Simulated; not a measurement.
Calculated gradients around a point defect for HgTe with iodine replacing Te

Defect: iodine replacing Te, cell charge +1, 24 atoms; a supercell of HgTe (space group P3_221) built from a Materials Project structure (computed, not necessarily an observed phase), with the ions relaxed around the defect (PBE).

```cif
data_Hg12Te11I
_symmetry_space_group_name_H-M 'C2'
_symmetry_Int_Tables_number 5
_cell_length_a 16.1528
_cell_length_b 9.3259
_cell_length_c 10.4080
_cell_angle_alpha 90.000
_cell_angle_beta 90.000
_cell_angle_gamma 90.000
loop_
_atom_site_label
_atom_site_type_symbol
_atom_site_symmetry_multiplicity
_atom_site_Wyckoff_symbol
_atom_site_fract_x
_atom_site_fract_y
_atom_site_fract_z
Hg1 Hg 2 a 0.0000 0.3023 0.0000
Hg2 Hg 4 c 0.7453 0.5926 0.9942
Hg4 Hg 2 a 0.0000 0.8472 0.0000
Hg5 Hg 4 c 0.1188 0.1057 0.6833
Hg6 Hg 4 c 0.8245 0.3416 0.6841
Hg7 Hg 4 c 0.3358 0.3265 0.6592
Hg8 Hg 4 c 0.0734 0.5820 0.6707
I I 2 b 0.0000 0.2344 0.5000
Te14 Te 4 c 0.7505 0.5106 0.4993
Te16 Te 2 b 0.0000 0.7633 0.5000
Te17 Te 4 c 0.1189 0.1184 0.1676
Te18 Te 4 c 0.8708 0.3708 0.1681
Te19 Te 4 c 0.3697 0.3604 0.1639
Te20 Te 4 c 0.1208 0.6177 0.1660
```

One atom of each set is listed; the run and its k-mesh use a cell of 24 atoms with edges of 9.33, 9.33, 10.41 Å.

Method: Kohn–Sham DFT, PBE, plane waves and PAW, scalar-relativistic, 420 eV cutoff, Γ-centred 3×3×2 k-points, Fermi–Dirac smearing 0.01 eV, cell charge +1.

V_zz is the principal component of the electric field gradient with the largest magnitude, η = (V_xx − V_yy)/V_zz and C_Q = eQV_zz/h.

Moments used: Q(127I) = -688.2 mb; Q(201Hg) = 387.0 mb. A dash for C_Q marks nuclei without such a moment.

The last gradient column comes from a run on the pure host: its own cell of 6 atoms at the same lattice, PBE, 8×8×4 k-points, ions relaxed with PBE. Small differences can come from the two k-meshes.

Task: What gradients do the nuclei at and around the defect feel?

Result: The run is not spin-polarised.

| site | atoms alike | distance (Å) | V_zz (10²¹ V/m²) | η | C_Q (MHz) | V_zz (η) in the pure host |
| --- | --- | --- | --- | --- | --- | --- |
| I | 1 | 0.00 | 34.4 | 0.39 | -573 | Te -33.6 (0.69) |
| Hg5 | 2 | 2.96 | 18.83 | 0.74 | 176 | -38.3 (0.10) |
| Hg6 | 2 | 3.57 | -38.5 | 0.65 | -361 | -38.3 (0.10) |
| Hg8 | 2 | 3.88 | -41.2 | 0.23 | -386 | -38.3 (0.10) |
| Te17 | 2 | 4.10 | -30.4 | 0.62 | – | -33.6 (0.69) |
| Te18 | 2 | 4.23 | -21.7 | 0.83 | – | -33.6 (0.69) |
| Te19 | 2 | 5.37 | -32.7 | 0.75 | – | -33.6 (0.69) |
| Hg2 | 2 | 6.63 | -41.0 | 0.28 | -383 | -38.3 (0.10) |

The nearest sites are listed, then the nearest (where missing) and the farthest of each element: 8 of 14 sites, with |V_zz| up to 42.9 on the others.

Against the pure host, among the host's own atoms, the gradient tensor moves most on Hg5 at 2.96 Å, by 31.3 along its most changed direction (V_zz from -38.3 to 18.83, now along another axis); on Hg2, the farthest listed (6.63 Å), it moves by 7.27. On Hg5 the largest value lies along another axis than in the host, so the two V_zz can't be compared directly.

The impurity has 2 Hg at 2.96 Å, angle 132°.

The defect repeats with the cell of 24 atoms, so it feels its images. Hg2 lies about as near to a second image as to the first, so V_zz and η there (zeros too) aren't those beside a lone defect. The relaxation keeps the site symmetry 2 of the start, so the impurity can move only along its axis; a start off the site could end lower. A uniform background compensates the cell's charge. Spin–orbit coupling is left out, which by the program's warning shifts gradients at and beside heavy atoms such as Hg by some per cent, and by up to a factor of two.

Of two timed runs behind this (inputs of 6 to 24 atoms), the shorter took 1.9 min of wall time and the longer 6.8 min, on 1 to 4 threads of Arm Neoverse V1 or Arm Neoverse V2. Launch command of the longer: `dft run input.yaml --threads 4 --pin off --max-ram 8192MiB --backend cpu --events-out ev --progress --plain --runs-dir out`. The machines were shared, so the times are rough. The program was a development build.
